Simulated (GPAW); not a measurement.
MnRh:

```
CELL_PARAMETERS angstrom
3.04400 0.00000 0.00000
0.00000 3.04400 0.00000
0.00000 0.00000 3.04400
ATOMIC_POSITIONS crystal
Rh 0.50000 0.50000 0.50000
Mn 0.00000 0.00000 0.00000
```

```yaml
Program: GPAW 26.7.0
Task: single point
Functional: PBEsol
Potentials_or_basis: PAW data sets generated in the run's folder for this functional
Cutoff: 600 eV
Basis: pw
k_mesh: 9 × 9 × 9
Occupations: fermi-dirac, width 0.05 eV
Spin: collinear spin, ferromagnetic start
Starting_moments: "[0.6, 4.0] μB"
```

On this cell: pressure -8.6 GPa; largest force zero by symmetry; net moment 4.07 μB per cell; site moments Rh +0.51; Mn +3.39 μB; band gap on the k mesh none (metal or under the smearing width).

The same run follows on a disturbed copy (atoms moved at random, drawn with an rms of 0.05 Å):

```
Rh Mn
1.0
     3.04400    0.00000    0.00000
     0.00000    3.04400    0.00000
     0.00000    0.00000    3.04400
Rh Mn
1 1
Direct
  0.51724 0.48906 0.51121
  0.99562 0.98438 0.01042
```

**Question.** What does the disturbed cell give?

**Answer.** The energy (extrapolated to zero smearing) moves by +6.5 meV/atom; pressure -8.3 GPa; largest force 0.383 eV/Å; net moment 4.07 μB per cell; site moments Rh +0.51; Mn +3.39 μB; band gap on the k mesh none (metal or under the smearing width).

Forces on the atoms (eV/Å):
```
Rh  -0.374 -0.082 -0.014
Mn   0.374  0.082  0.014
```

Stress tensor (GPa, compression positive):
```
-8.52  0.08  0.01
 0.08 -8.26  0.00
 0.01  0.00 -8.25
```

Of two timed runs behind this (PBEsol single point; inputs of 2 atoms), the shorter took 41 s of wall time and the longer 6.1 min, on one thread of Arm Neoverse V2. The hosts were shared, so the times are rough.
